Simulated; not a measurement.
Theory: DFT PBE, scalar-relativistic, plane waves, PAW. All cells share a 420 eV cutoff and Γ-centred k meshes spaced at most about 0.3 Å⁻¹ (about 0.25 or finer for metals, 2π included). No spin polarisation.

These are static total energies at zero pressure.

Two relaxed structures of Sn₂Ir:

A. Space group P4/mmm (No. 123), tetragonal, a = 4.456 Å, c = 3.450 Å. Around Sn lie 4 Ir at 2.82 Å, 4 Sn at 3.15 Å and 2 Sn at 3.45 Å; Ir has 8 Sn at 2.82 Å and 2 Ir at 3.45 Å.

B. Space group Fm-3m (No. 225), cubic, a = 6.436 Å. Around Sn lie 4 Ir at 2.79 Å and 6 Sn at 3.22 Å; around Ir lie 8 Sn at 2.79 Å.

Question: Which is lower in energy, and by how much?

Answer: B is lower, by 0.39 eV/atom. A has space group P4/mmm (No. 123), 22.8 Å³/atom and no gap on its mesh; B has the fluorite type, space group Fm-3m (No. 225), 22.2 Å³/atom and no gap. Counting all near atoms (those within 1.25 times the shortest distance at each site; a plus sign parts nearer from farther groups), A has Sn 4+6, Ir 8+2 and B has Sn 4+6, Ir 8. Origin: A, invented; B, reached from a cell as deposited in COD, among other starts. Shaken at random and relaxed again, A came back. Shaken at random and relaxed again, B came back. Checks on B: no imaginary mode on a 2×2×2 q mesh.

Spin–orbit coupling, which can matter for Ir, is left out.
